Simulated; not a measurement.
Working through a projected density of states of Ta2O5, space group Pmmm

Computed with an electronic-structure code, Python API.

Contents of `ta2o5.cif`:
```cif
data_Ta2O5
_cell_length_a 3.677000
_cell_length_b 3.897000
_cell_length_c 6.217000
_cell_angle_alpha 90.00000
_cell_angle_beta 90.00000
_cell_angle_gamma 90.00000
_symmetry_space_group_name_H-M 'P 1'
_symmetry_Int_Tables_number 1
loop_
_symmetry_equiv_pos_as_xyz
'x, y, z'
loop_
_atom_site_label
_atom_site_type_symbol
_atom_site_fract_x
_atom_site_fract_y
_atom_site_fract_z
Ta1 Ta    0.500000    0.000000    0.500000
Ta2 Ta    0.000000    0.000000    0.000000
O3 O    0.000000    0.000000    0.319000
O4 O    0.000000    0.000000    0.681000
O5 O    0.500000    0.500000    0.500000
O6 O    0.500000    0.000000    0.000000
O7 O    0.000000    0.500000    0.000000
```

Run as a notebook:

**Cell 1**
```python
import warnings

import dft as az
from ase.io import read
import matplotlib.pyplot as plt
import numpy as np
```

**Cell 2**
```python
warnings.simplefilter("ignore", az.DeckWarning)
```

**Cell 3**
```python
atoms = read("ta2o5.cif")
system = az.Crystal.from_ase(atoms)
```

**Cell 4**
```python
system.resolved().tree()["lattice"]
```
Output:
```text
((3.677, 0.0, 0.0), (0.0, 3.897, 0.0), (0.0, 0.0, 6.217))
```

**Cell 5**
```python
job = (
    system.calculation()
    .functional("pbe")
    .kpoints(6, 6, 4)
    .occupations("Fixed")
    .scf(extra_bands=20)
    .density_of_states(projected=True, energy_step=0.1)  # states per eV and cell
)
history = []
outcome = job.session().plan().execute(on_event=lambda event: history.append(event["data"]["dr2_ev"]) if event["event"] == "scf_iter" else None)
r = outcome.report
```

**Cell 6**
```python
r["n_kpoints"], r["n_symmetry_ops"], r["n_pw"]
```
Output:
```text
(48, 8, 1749)
```

**Cell 7**
```python
r["converged"], r["free_energy_ev"]
```
Output:
```text
(True, -22706.733215548906)
```

**Cell 8**
```python
print("density residual by iteration (eV):", " ".join(f"{value:.1e}" for value in history[:40]))
```
Output:
```text
density residual by iteration (eV): 7.2e-02 1.2e-02 3.7e-03 1.9e-04 6.5e-05 5.6e-06 2.7e-06 1.1e-07 1.1e-08
```

**Cell 9**
```python
dos = outcome.density_of_states()
energy = np.asarray(dos.energies_ev) - dos.fermi_ev
curves = {}
for site in outcome.projected_density_of_states().sites:
    for shell in site.shells:
        weight = sum(np.sum(curve.g_bin_mean_per_ev, axis=0) for curve in shell.curves)
        name = f"{site.species} {shell.label}"
        curves[name] = curves.get(name, 0) + weight
```

**Cell 10**
```python
window = (energy > -8) & (energy < 6)
fig, ax = plt.subplots(figsize=(5.5, 3.5))
for name, g in curves.items():
    if g[window].max() > 0.05:
        ax.plot(energy[window], g[window], label=name, lw=1)
        print(f"{name:8s} peak {g[window].max():7.3f} states/eV at {energy[window][g[window].argmax()]:6.2f} eV")
ax.set(xlabel="E - E_F (eV)", ylabel="states/eV")
ax.legend(fontsize=7)
fig.tight_layout()
fig.savefig("pdos.png", dpi=100)
```
Output:
```text
Ta 6S    peak   0.264 states/eV at   0.91 eV
Ta 5P    peak   0.100 states/eV at  -3.19 eV
Ta 5D    peak   3.281 states/eV at   3.61 eV
O 2S     peak   0.231 states/eV at   3.61 eV
O 2P     peak   9.391 states/eV at  -0.99 eV
```

Notes:
- Absolute energies stand on the zero of these potentials, so only differences at equal settings mean something. A total without «per atom» is that of the whole cell that was run.
- The run is spin-unpolarised.
- Peaks are the largest values inside the energy window taken; deeper bands lie outside it.
- The crystal has a gap of about 0.21 eV on the mesh; bins of finite width blur the band edges.
- Spin-orbit coupling, which matters for elements this heavy, is left out.
- The starting cell is as deposited in a crystallographic database; the results hold for this polymorph, which needn't be the stable one.
- Curves are summed over the cell's atoms. Only shells that the potentials hold have channels, so projections don't add up to the total, least of all where a shell is missing (p of most metals); heights and places of peaks move with the mesh.
- The density of states is complete only as far up as bands were computed.
- The whole script took 16 s on 1 thread of Arm Neoverse V1, with other jobs on the host, peak memory 0.54 GiB.
